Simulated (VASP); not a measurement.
**WN2 under changes of volume**

One of the cells (13.444 Å³/atom); the others are scaled copies at fixed shape and fractional positions:

```
CELL_PARAMETERS angstrom
1.45457 0.83980 5.50287
-1.45457 0.83980 5.50287
0.00000 -1.67959 5.50287
ATOMIC_POSITIONS crystal
W 0.00000 0.00000 0.00000
N 0.82300 0.82300 0.82300
N 0.17700 0.17700 0.17700
```

| Quantity | Value |
| --- | --- |
| Program | VASP 6.6.1 |
| Functional | PBE |
| Potentials or basis | VASP PAW PBE potentials, release 64 (W_sv, N) |
| Cutoff | 520 eV |
| k mesh | 11 × 11 × 11 |
| Occupations | fermi-dirac, width 0.05 eV |
| Spin | no spin polarisation |

```csv
volume (Å³/atom),energy over the lowest point (meV/atom),pressure (GPa),largest force (eV/Å)
12.390,0.00,-11.7,0.600
12.653,21.19,-14.4,0.504
12.917,46.64,-16.8,0.418
13.444,108.56,-20.9,0.265
13.708,?,?,?
13.971,182.62,-24.1,0.130
```

**Question.** What does the run at 13.708 Å³/atom give?

**Answer.** Energy over the lowest point 144.26 meV/atom; pressure -22.6 GPa; largest force 0.196 eV/Å.

Worked out: A Birch-Murnaghan fit of order 3 (a polynomial in V^(-2/3)) to the other rows has no minimum within the range. It gives 144.30 meV/atom at 13.708 Å³/atom, against the run's 144.26, and -dE/dV = -22.6 GPa, against -22.6.

Energies are extrapolated to zero smearing.

Run times: 6 timed runs behind this (PBE equation of state; inputs of 3 atoms) took 3.1 to 4.2 min of wall time each (median 3.6 min), on one MPI rank of Intel Xeon Platinum 8559C (Emerald Rapids). Launch command: `mpirun -np 1 vasp_std > vasp.out`. The hosts were shared with other jobs.
